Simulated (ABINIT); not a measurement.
A calculation with ABINIT 10.8.3 (patched build) of SmP (ASE script, structure from a P1 CIF):

The input run.py:

```python
import json, os
import numpy as np
from ase.units import GPa
from ase.calculators.abinit import Abinit, AbinitProfile
from ase.io import read

atoms = read('SmP.cif')
atoms.set_initial_magnetic_moments([5.0, 0.0])

profile = AbinitProfile(command='abinit', pp_paths=[os.path.abspath('pseudos')])
params = dict(
    pps='pawxml', xc='PBE',
    ecut=544.2277,
    pawecutdg=1088.4554,
    kptopt=1,
    ngkpt=[8, 8, 8],
    nshiftk=1,
    shiftk=[0.0, 0.0, 0.0],
    ixc=11,
    nband=19,
    occopt=3,
    tsmear=0.05,
    nstep=100,
    tolvrs=1e-09,
    prtwf=0,
    prtden=0,
)

atoms.calc = Abinit(profile=profile, directory='run', **params)
energy = atoms.get_potential_energy()
forces = atoms.get_forces()
stress = atoms.get_stress()
print(f'energy {energy:.6f} eV')
print('forces (eV/A)')
print(np.round(forces, 5))
print('stress (GPa, Voigt, tension positive)', np.round(stress / GPa, 4))
json.dump(dict(energy=energy, forces=forces.tolist(), stress=stress.tolist(), cell=atoms.cell.tolist(), frac=atoms.get_scaled_positions(wrap=False).tolist()), open('results.json', 'w'))
```

Contents of SmP.cif:

```cif
data_SmP
_cell_length_a 4.07293506
_cell_length_b 4.07293506
_cell_length_c 4.07293506
_cell_angle_alpha 60.00000000
_cell_angle_beta 60.00000000
_cell_angle_gamma 60.00000000
_space_group_name_H-M_alt 'P1'
_space_group_name_Hall 'P 1'
_space_group_IT_number 1
loop_
_space_group_symop_operation_xyz
'x,y,z'
loop_
_atom_site_label
_atom_site_type_symbol
_atom_site_symmetry_multiplicity
_atom_site_Wyckoff_symbol
_atom_site_fract_x
_atom_site_fract_y
_atom_site_fract_z
_atom_site_occupancy
Sm1 Sm 1 a 0.0000000000 0.0000000000 0.0000000000 1
P1 P 1 a 0.5000000000 0.5000000000 0.5000000000 1
```

Potentials or basis: JTH PAW PBE v2.0.

Launch:

```console
$ python run.py
```

Task: Write the same calculation in another form: native input, structure from a POSCAR.

Result: As run:

File run.abi:

```
# Pseudopotentials
pp_dirpath "./"
pseudos "Sm.GGA_PBE-JTH.xml, P.GGA_PBE-JTH.xml"

# Structure
structure "poscar:POSCAR"
natom 2

# Plane-wave basis
ecut 544.227725 eV
pawecutdg 40.0

# k points
kptopt 1
ngkpt 8 8 8
nshiftk 1
shiftk 0.0 0.0 0.0

# Exchange and correlation
ixc 11

# Bands and occupations
nband 19
occopt 3
tsmear 0.05 eV

# Spin
nsppol 2
spinat
     0.0000000000     0.0000000000     5.0000000000
     0.0000000000     0.0000000000     0.0000000000

# SCF cycle
nstep 100
tolvrs 1.0e-9

# Output
iomode 3
prtwf 0
prteig 0
prtebands 0
enunit 2
prtden 1
prtvha 1
prtvclmb 1
prtpot 1
```

POSCAR

```
SmP
1.0
    0.0000000000      2.8800000000      2.8800000000
    2.8800000000      0.0000000000      2.8800000000
    2.8800000000      2.8800000000      0.0000000000
Sm P
1 1
Direct
    0.0000000000      0.0000000000      0.0000000000  Sm
    0.5000000000      0.5000000000      0.5000000000  P
```

Potentials or basis: JTH PAW PBE v2.0.

Command:

```sh
$ abinit run.abi > log 2>&1
```

Both were run:

|  | ASE script, structure from a P1 CIF | native input, structure from a POSCAR |
| --- | --- | --- |
| Pressure | 2.8 GPa | 2.8 GPa |
| Band gap on the k mesh | none (metal or under the smearing width) | none (metal or under the smearing width) |
| Net moment | 5.10 μB per cell | 5.10 μB per cell |
| Site moments | Sm +5.23; P -0.09 μB | Sm +5.23; P -0.09 μB |
| Valence electrons inside the program's atomic spheres | Sm 13.42; P 1.57 | Sm 13.42; P 1.57 |

Keys that steer only the numerical path or the files written may differ.

Caveat: the magnetic or orbital state may not be the lowest; spin-orbit coupling is left out, which moves the levels of the heavy elements; without U or exact exchange the f levels are misplaced, which can close gaps and shift moments and volumes.

Timing: two timed runs behind this (PBE single point; inputs of 2 atoms) took 1.9 min of wall time each, on one thread of Intel Xeon Platinum 8488C (Sapphire Rapids). The hosts were shared with other jobs, which can slow a run.
